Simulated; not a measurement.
## BaO2: band structure with PBE

Crystal: BaO2.

```
Ba O
1.0
    -1.90080    1.90080    3.38930
     1.90080   -1.90080    3.38930
     1.90080    1.90080   -3.38930
Ba O
1 2
Direct
  0.00000 0.00000 0.00000
  0.60930 0.60930 0.00000
  0.39070 0.39070 0.00000
```

```
Program                             : unnamed code
Task                                : band structure
Functional                          : PBE
Potentials or basis                 : built-in PAW
Cutoff                              : 420 eV (not typed: the program's choice for these potentials)
k mesh                              : 7 × 7 × 7
Occupations                         : fermi-dirac, width 0.05 eV
Spin                                : spin-orbit coupling, no magnetisation
Path                                : [["G", "X", "Y", "S", "G", "Z", "S1", "N", "P", "Y1", "Z"], ["X", "P"]]
Points for each segment of the path : 14
```

The pressure is 2.9 GPa. The largest force is 0.077 eV/Å and the band gap on the k mesh is 2.34 eV, indirect (least direct gap 2.34 eV). The band gap along the path is 2.25 eV, direct.

Forces in eV/Å, atoms in the order of the input:
```
Ba   0.000  0.000  0.000
O    0.000  0.000  0.077
O    0.000  0.000 -0.077
```

Stress tensor (GPa, compression positive):
```
2.51 0.00 0.00
0.00 2.51 0.00
0.00 0.00 3.71
```

Levels at the corners of the path, in eV from the valence-band top:
| point | band 20 | band 21 | band 22 | band 23 | band 24 | band 25 |
| --- | --- | --- | --- | --- | --- | --- |
| Γ | -1.19 | -1.16 | -1.16 | 3.42 | 3.42 | 4.76 |
| X | -2.27 | -0.25 | -0.25 | 4.82 | 4.82 | 6.41 |
| Y | -1.56 | -0.20 | -0.20 | 4.70 | 4.70 | 6.03 |
| S | -0.32 | -0.22 | -0.22 | 4.49 | 4.49 | 4.55 |
| Γ | -1.19 | -1.16 | -1.16 | 3.42 | 3.42 | 4.76 |
| Z | -0.03 | 0.00 | 0.00 | 2.25 | 2.25 | 4.34 |
| S1 | -0.32 | -0.22 | -0.22 | 4.49 | 4.49 | 4.55 |
| N | -0.50 | -0.40 | -0.40 | 3.18 | 3.18 | 5.06 |
| P | -1.21 | -1.20 | -1.20 | 3.55 | 3.55 | 6.50 |
| Y1 | -1.56 | -0.20 | -0.20 | 4.70 | 4.70 | 6.03 |
| Z | -0.03 | 0.00 | 0.00 | 2.25 | 2.25 | 4.34 |
| X | -2.27 | -0.25 | -0.25 | 4.82 | 4.82 | 6.41 |
| P | -1.21 | -1.20 | -1.20 | 3.55 | 3.55 | 6.50 |

Run time: 29 s on 2 threads of Arm Neoverse V2, on a shared host, peak memory 0.49 GiB.

Caveat: the k mesh misses the band edges, so the gap on the mesh is wider than the one along the path; the pressure holds a Pulay correction of +0.5 GPa for the finite cutoff. PBE gaps usually lie below the measured ones, often by a third to a half.
